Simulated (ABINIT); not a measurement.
# CuO (P1) in ABINIT: convergence with k mesh

Aim: find how far k mesh must go before the results for CuO settle, at PBE. This setting moves, with any that are tied to it; all else stays.

All numbers are computed with ABINIT 10.8.3 (patched build); they aren't measurements. Logs are shortened: lines on timing, memory, paths and dates and some standing lists are left out, and cuts for length are marked. The log counts tension as positive stress, the text compression.

### Step 1. The cell of the first run

The typed cell holds 2 atoms: a = 2.993 Å, b = 2.993 Å, c = 2.993 Å, α = 60.00°, β = 60.00°, γ = 60.00°.

The cell comes from a database or a generator and needn't be the stable form of this composition.

The cell isn't the ideal one: atom 2 moved 0.45 Å.

### Step 2. With k mesh 2 × 2 × 2

The input, run.abi:

```
# Pseudopotentials
pp_dirpath "./"
pseudos "Cu.GGA_PBE-JTH.xml, O.GGA_PBE-JTH.xml"

# Structure
acell 5.6564564685 5.6564564685 5.6564564685
rprim
     0.0000000000     0.7071067812     0.7071067812
     0.7071067812     0.0000000000     0.7071067812
     0.7071067812     0.7071067812     0.0000000000
ntypat 2
znucl 29 8
natom 2
typat 1 2
xred
     0.0253610000     0.0256880000     0.9133700000
     0.4518040000     0.4844570000     0.5860690000
chkprim 0
chksymtnons 0
tolsym 1.0e-6

# Plane-wave basis
ecut 26.0
pawecutdg 48.0
pawxcdev 0

# k points
kptopt 1
ngkpt 2 2 2
nshiftk 1
shiftk 0.0 0.0 0.0

# Exchange and correlation
ixc 11

# Bands and occupations
nband 17
occopt 6
tsmear 0.1 eV

# SCF cycle
nstep 100
tolvrs 1.0e-9

# Output
iomode 3
prtwf 0
prtden 0
prteig 0
prtebands 0
enunit 2
```

Potentials or basis: JTH PAW PBE v2.0.

Launch:

```sh
$ mpirun --bind-to none -np 4 abinit run.abi > log 2>&1
```

run.abo:

```text
.Version 10.8.3 of ABINIT
 Symmetries : space group P1 (#  1); Bravais aP (primitive triclinic)
================================================================================
 Values of the parameters that define the memory need of the present run
     intxc =       0    ionmov =       0      iscf =      17    lmnmax =      18
     lnmax =       6     mgfft =      27  mpssoang =       3    mqgrid =    3001
     natom =       2  nloc_mem =       2    nspden =       1   nspinor =       1
    nsppol =       1      nsym =       1    n1xccc =       1    ntypat =       2
    occopt =       6   xclevel =       2
       mpw =         435          nfft =       19683          nkpt =           8
Pmy_natom=         1
 PAW method is used; the additional fine FFT grid is defined by:
   mgfftf=        36    nfftf =     46656
================================================================================
================================================================================

--------------------------------------------------------------------------------
------------- Echo of variables that govern the present computation ------------
--------------------------------------------------------------------------------
 -outvars: echo values of preprocessed input variables --------
            acell      5.6564564685E+00  5.6564564685E+00  5.6564564685E+00 Bohr
              amu      6.35460000E+01  1.59994000E+01
          chkprim           0
      chksymtnons           0
             ecut      2.60000000E+01 Hartree
           enunit           2
              ixc          11
         kptrlatt        2    0    0      0    2    0      0    0    2
          kptrlen      1.13129129E+01
            natom           2
            nband          17
            ngfft          27      27      27
          ngfftdg          36      36      36
             nkpt           8
            nstep         100
             nsym           1
           ntypat           2
           occopt           6
        pawecutdg      4.80000000E+01 Hartree
         pawxcdev           0
           prtden           0
        prtebands           0
           prteig           0
            prtwf           0
            rprim      0.0000000000E+00  7.0710678120E-01  7.0710678120E-01
                       7.0710678120E-01  0.0000000000E+00  7.0710678120E-01
                       7.0710678120E-01  7.0710678120E-01  0.0000000000E+00
          spgroup           1
           tolsym      1.00000000E-06
           tolvrs      1.00000000E-09
           tsmear      3.67493222E-03 Hartree
            typat      1  2
           useylm           1
           xangst      1.9875725992E+00  1.9868804841E+00  1.0804827137E-01
                       2.2658325091E+00  2.1967204754E+00  1.9816525809E+00
            xcart      3.7559678678E+00  3.7546599598E+00  2.0418164127E-01
                       4.2818028893E+00  4.1512000738E+00  3.7447806545E+00
             xred      2.5361000000E-02  2.5688000000E-02  9.1337000000E-01
                       4.5180400000E-01  4.8445700000E-01  5.8606900000E-01
            znucl       29.00000    8.00000

================================================================================

 chkinp: Checking input parameters for consistency.

================================================================================
== DATASET  1 ==================================================================

--- !DatasetInfo
iteration_state: {dtset: 1, }
dimensions: {natom: 2, nkpt: 8, mband: 17, nsppol: 1, nspinor: 1, nspden: 1, mpw: 435, }
cutoff_energies: {ecut:  26.0, pawecutdg:  48.0, }
electrons: {nelect:   2.50000000E+01, charge:   0.00000000E+00, occopt:   6.00000000E+00, tsmear:   3.67493222E-03, }
meta: {optdriver: 0, ionmov: 0, optcell: 0, iscf: 17, paral_kgb: 0, }
...

 Exchange-correlation functional for the present dataset will be:
  GGA: Perdew-Burke-Ernzerhof functional - ixc=11
  J.P.Perdew, K.Burke, M.Ernzerhof, PRL 77, 3865 (1996)
[... 99 lines left out ...]
...

 Integrated electronic density in atomic spheres:
 ------------------------------------------------
 Atom  Sphere_radius  Integrated_density
    1        2.00090         17.32525913
    2        1.41465          4.55179297

================================================================================

 ----iterations are completed or convergence reached----

 Mean square residual over all n,k,spin=   55.544E-11; max=  75.120E-09
 reduced coordinates (array xred) for    2 atoms
       0.025361000000      0.025688000000      0.913370000000
       0.451804000000      0.484457000000      0.586069000000
 rms dE/dt=  4.9344E-02; max dE/dt=  8.3866E-02; dE/dt below (all hartree)
    1       0.011849288620     -0.012616694752     -0.083505905892
    2      -0.011710123305      0.012854724663      0.083866069607

 cartesian coordinates (angstrom) at end:
    1      1.98757259918181     1.98688048406227     0.10804827136943
    2      2.26583250908007     2.19672047544521     1.98165258086568

 cartesian forces (hartree/bohr) at end:
    1      0.01352612656280     0.00739684164391    -0.01034197523157
    2     -0.01352612656280    -0.00739684164391     0.01034197523157
 frms,max,avg= 1.0717988E-02 1.3526127E-02  -2.869E-05 -1.633E-05 -1.065E-06 h/b

 cartesian forces (eV/Angstrom) at end:
    1      0.69554139327742     0.38036089038279    -0.53180574855711
    2     -0.69554139327742    -0.38036089038279     0.53180574855711
 frms,max,avg= 5.5114112E-01 6.9554139E-01  -1.475E-03 -8.398E-04 -5.474E-05 e/A
 length scales=  5.656456468500  5.656456468500  5.656456468500 bohr
              =  2.993267855564  2.993267855564  2.993267855564 angstroms
 Fermi (or HOMO) energy (hartree) =   0.24988   Average Vxc (hartree)=  -0.43362
 Eigenvalues (hartree) for nkpt=   8  k points:
 kpt#   1, nband= 17, wtk=  0.12500, kpt=  0.0000  0.0000  0.0000 (reduced coord)
  -3.89615   -2.33340   -2.32965   -2.32690   -0.48895    0.06663    0.07318    0.09213
   0.13656    0.13966    0.21339    0.22118    0.22292    0.28404    0.85244    0.89144
   0.90180
      occupation numbers for kpt#   1
   2.00000    2.00000    2.00000    2.00000    2.00000    2.00000    2.00000    2.00000
   2.00000    2.00000    2.00000    2.00000    2.00000    0.00000    0.00000    0.00000
   0.00000
 prteigrs : prtvol=0 or 1, do not print more k-points.

 Fermi (or HOMO) energy (eV) =   6.79966   Average Vxc (eV)= -11.79941
 Eigenvalues (   eV  ) for nkpt=   8  k points:
 kpt#   1, nband= 17, wtk=  0.12500, kpt=  0.0000  0.0000  0.0000 (reduced coord)
-106.01968  -63.49503  -63.39299  -63.31826  -13.30493    1.81299    1.99125    2.50688
   3.71593    3.80042    5.80676    6.01867    6.06585    7.72924   23.19607   24.25738
  24.53915
 prteigrs : prtvol=0 or 1, do not print more k-points.

--- !EnergyTerms
iteration_state     : {dtset: 1, }
comment             : Components of total free energy in Hartree
kinetic             :  1.85955720467326E+01
hartree             :  4.94802259245405E+01
xc                  : -5.65248906522912E+00
Ewald energy        : -1.28191334342709E+02
psp_core            :  8.16646394105410E+00
local_psp           : -1.25380457654330E+02
PAW spherical_terms : -3.10530944409637E+01
internal            : -2.14035113590905E+02
'-kT*entropy'       : -1.75598620042868E-04
total_energy        : -2.14035289189525E+02
total_energy_eV     : -5.82419692440640E+03
...

--- !EnergyTermsDC
iteration_state     : {dtset: 1, }
comment             : '"Double-counting" decomposition of free energy'
band_energy         : -2.08654965641235E+01
Ewald energy        : -1.28191334342709E+02
psp_core            :  8.16646394105410E+00
xc_dc               : -4.78115649962751E+01
PAW spherical_terms : -2.53331797609870E+01
internal            : -2.14035111723041E+02
'-kT*entropy'       : -1.75598620042868E-04
total_energy_dc     : -2.14035287321661E+02
total_energy_dc_eV  : -5.82419687357924E+03
...

--- !EnergyTermsWithPAWCore
iteration_state     : {dtset: 1, }
comment             : 'Components of total free energy, including PAW core contributions'
Total energy        : -1.73017058617721E+03
Total energy DC     : -1.73017058430934E+03
Total energy (eV)   : -4.70803400919033E+04
Total energy DC (eV): -4.70803400410761E+04
...

 Cartesian components of stress tensor (hartree/bohr^3)
  sigma(1 1)= -5.14811627E-04  sigma(3 2)= -5.43616733E-05
  sigma(2 2)= -5.53050620E-04  sigma(3 1)= -1.17431472E-04
  sigma(3 3)= -5.38508022E-04  sigma(2 1)=  1.00557278E-04

-Cartesian components of stress tensor (GPa)         [Pressure=  1.5754E+01 GPa]
- sigma(1 1)= -1.51462810E+01  sigma(3 2)= -1.59937565E+00
- sigma(2 2)= -1.62713110E+01  sigma(3 1)= -3.45495318E+00
- sigma(3 3)= -1.58434530E+01  sigma(2 1)=  2.95849725E+00

== END DATASET(S) ==============================================================
================================================================================

 -outvars: echo values of variables after computation  --------
            acell      5.6564564685E+00  5.6564564685E+00  5.6564564685E+00 Bohr
           etotal     -2.1403528732E+02
            fcart      1.3526126563E-02  7.3968416439E-03 -1.0341975232E-02
                      -1.3526126563E-02 -7.3968416439E-03  1.0341975232E-02
            rprim      0.0000000000E+00  7.0710678120E-01  7.0710678120E-01
                       7.0710678120E-01  0.0000000000E+00  7.0710678120E-01
                       7.0710678120E-01  7.0710678120E-01  0.0000000000E+00
           strten     -5.1481162698E-04 -5.5305062046E-04 -5.3850802172E-04
                      -5.4361673258E-05 -1.1743147172E-04  1.0055727779E-04
           xangst      1.9875725992E+00  1.9868804841E+00  1.0804827137E-01
                       2.2658325091E+00  2.1967204754E+00  1.9816525809E+00
             xred      2.5361000000E-02  2.5688000000E-02  9.1337000000E-01
                       4.5180400000E-01  4.8445700000E-01  5.8606900000E-01
 Calculation completed.
```

Run time: 4.3 s. Hardware: 4 MPI ranks of Arm Neoverse V1, shared host; peak memory 0.32 GiB.

What came out:

```
Free energy                                           : -5824.1969 eV
Pressure                                              : 15.8 GPa
Largest force                                         : 0.955 eV/Å
Band gap on the k mesh                                : none (metal or under the smearing width)
Valence electrons inside the program's atomic spheres : Cu 17.33; O 4.55
```

### Step 3. With k mesh 3 × 3 × 3

run.abi, as its differences from that of step 2:

```diff
@@ -28,3 +28,3 @@
 kptopt 1
-ngkpt 2 2 2
+ngkpt 3 3 3
 nshiftk 1
```

Potentials or basis: JTH PAW PBE v2.0.

Launch:

```sh
$ mpirun --bind-to none -np 4 abinit run.abi > log 2>&1
```

It took 5.9 s on 4 MPI ranks of Arm Neoverse V1, shared host; peak memory 0.36 GiB.

Results (log left out):

| Property | Result |
| --- | --- |
| Free energy | -5824.6112 eV |
| Pressure | 16.6 GPa |
| Largest force | 0.925 eV/Å |
| Band gap on the k mesh | none (metal or under the smearing width) |
| Valence electrons inside the program's atomic spheres | Cu 17.33; O 4.53 |

### Step 4. With k mesh 4 × 4 × 4

run.abi, as its differences from that of step 3:

```diff
@@ -28,3 +28,3 @@
 kptopt 1
-ngkpt 3 3 3
+ngkpt 4 4 4
 nshiftk 1
```

Launch:

```sh
$ mpirun --bind-to none -np 4 abinit run.abi > log 2>&1
```

Wall time 8.6 s (4 MPI ranks of Arm Neoverse V1, shared host); peak memory 0.36 GiB.

It converged, with:

* Free energy: -5824.6365 eV
* Pressure: 17.0 GPa
* Largest force: 1.080 eV/Å
* Band gap on the k mesh: none (metal or under the smearing width)
* Valence electrons inside the program's atomic spheres: Cu 17.33; O 4.52

### Step 5. With k mesh 5 × 5 × 5

run.abi, as its differences from that of step 4:

```diff
@@ -28,3 +28,3 @@
 kptopt 1
-ngkpt 4 4 4
+ngkpt 5 5 5
 nshiftk 1
```

Launch:

```sh
$ mpirun --bind-to none -np 4 abinit run.abi > log 2>&1
```

It took 13 s on 4 MPI ranks of Arm Neoverse V1, shared host; peak memory 0.36 GiB.

It converged, with:

| Item | Value |
| --- | --- |
| Free energy | -5824.6021 eV |
| Pressure | 17.2 GPa |
| Largest force | 1.100 eV/Å |
| Band gap on the k mesh | none (metal or under the smearing width) |
| Valence electrons inside the program's atomic spheres | Cu 17.33; O 4.52 |

### Step 6. With k mesh 7 × 7 × 7

run.abi, as its differences from that of step 5:

```diff
@@ -28,3 +28,3 @@
 kptopt 1
-ngkpt 5 5 5
+ngkpt 7 7 7
 nshiftk 1
```

Potentials or basis: JTH PAW PBE v2.0.

Launch:

```sh
$ mpirun --bind-to none -np 4 abinit run.abi > log 2>&1
```

Run time: 33 s. Hardware: 4 MPI ranks of Arm Neoverse V1, shared host; peak memory 0.4 GiB.

Results (log left out):

- Free energy: -5824.6208 eV
- Pressure: 16.8 GPa
- Largest force: 1.183 eV/Å
- Band gap on the k mesh: none (metal or under the smearing width)
- Valence electrons inside the program's atomic spheres: Cu 17.32; O 4.52

### Step 7. With k mesh 8 × 8 × 8

run.abi, as its differences from that of step 6:

```diff
@@ -28,3 +28,3 @@
 kptopt 1
-ngkpt 7 7 7
+ngkpt 8 8 8
 nshiftk 1
```

Launch:

```sh
$ mpirun --bind-to none -np 4 abinit run.abi > log 2>&1
```

It took 44 s on 4 MPI ranks of Arm Neoverse V1, shared host; peak memory 0.44 GiB.

The run converged. Its results:

```
Free energy                                           : -5824.6208 eV
Pressure                                              : 16.9 GPa
Largest force                                         : 1.214 eV/Å
Band gap on the k mesh                                : none (metal or under the smearing width)
Valence electrons inside the program's atomic spheres : Cu 17.32; O 4.52
```

### Step 8. With k mesh 9 × 9 × 9

run.abi, as its differences from that of step 7:

```diff
@@ -28,3 +28,3 @@
 kptopt 1
-ngkpt 8 8 8
+ngkpt 9 9 9
 nshiftk 1
```

Launch:

```sh
$ mpirun --bind-to none -np 4 abinit run.abi > log 2>&1
```

It took 58 s on 4 MPI ranks of Arm Neoverse V1, shared host; peak memory 0.52 GiB.

The run converged. Its results:

| Property | Result |
| --- | --- |
| Free energy | -5824.6128 eV |
| Pressure | 17.0 GPa |
| Largest force | 1.184 eV/Å |
| Band gap on the k mesh | none (metal or under the smearing width) |
| Valence electrons inside the program's atomic spheres | Cu 17.32; O 4.52 |

### Step 9. With k mesh 11 × 11 × 11

run.abi, as its differences from that of step 8:

```diff
@@ -28,3 +28,3 @@
 kptopt 1
-ngkpt 9 9 9
+ngkpt 11 11 11
 nshiftk 1
```

Potentials or basis: JTH PAW PBE v2.0.

Launch:

```sh
$ mpirun --bind-to none -np 4 abinit run.abi > log 2>&1
```

Wall time 1.7 min (4 MPI ranks of Arm Neoverse V1, shared host); peak memory 0.64 GiB.

It converged, with:

```
Free energy                                           : -5824.6146 eV
Pressure                                              : 16.9 GPa
Largest force                                         : 1.100 eV/Å
Band gap on the k mesh                                : none (metal or under the smearing width)
Valence electrons inside the program's atomic spheres : Cu 17.32; O 4.52
```

### Step 10. With k mesh 14 × 14 × 14

run.abi, as its differences from that of step 9:

```diff
@@ -28,3 +28,3 @@
 kptopt 1
-ngkpt 11 11 11
+ngkpt 14 14 14
 nshiftk 1
```

Launch:

```sh
$ mpirun --bind-to none -np 4 abinit run.abi > log 2>&1
```

Run time: 3.9 min. Hardware: 4 MPI ranks of Arm Neoverse V1, shared host; peak memory 0.96 GiB.

It converged, with:

* Free energy: -5824.6140 eV
* Pressure: 16.9 GPa
* Largest force: 1.142 eV/Å
* Band gap on the k mesh: none (metal or under the smearing width)
* Valence electrons inside the program's atomic spheres: Cu 17.32; O 4.52

### Step 11. Result

```
      k mesh  energy less the tightest run (meV/atom)  pressure (GPa)  largest force (eV/Å)  SCF cycles  CPU time (s)
   2 × 2 × 2                                   208.55           15.75                 0.955          18            17
   3 × 3 × 3                                     1.37           16.60                 0.925          17            23
   4 × 4 × 4                                   -11.25           16.96                 1.080          17            34
   5 × 5 × 5                                     5.92           17.19                 1.100          16            50
   7 × 7 × 7                                    -3.42           16.79                 1.183          19           130
   8 × 8 × 8                                    -3.40           16.86                 1.214          18           180
   9 × 9 × 9                                     0.57           17.02                 1.184          17           230
11 × 11 × 11                                    -0.30           16.86                 1.100          16           400
14 × 14 × 14                                     0.00           16.94                 1.142          19           930
```

Against the tightest run, the energy stays within 1 meV/atom from 9 × 9 × 9 on; the pressure stays within 0.1 GPa from 8 × 8 × 8 on. Not settled before the last step: the largest force (to 0.005 eV/Å). Meshes of other sizes hit other points, so gaps and Fermi surfaces needn't settle smoothly. The tightest run that finished is the yardstick and may itself not be fully converged.

Caveats: an odd number of electrons without spin polarisation forces a metal; a magnetic or distorted state may lie lower; the run has no spin polarisation; semilocal functionals often make such compounds metallic where correlation or magnetic order opens a gap, which also shifts bond lengths.
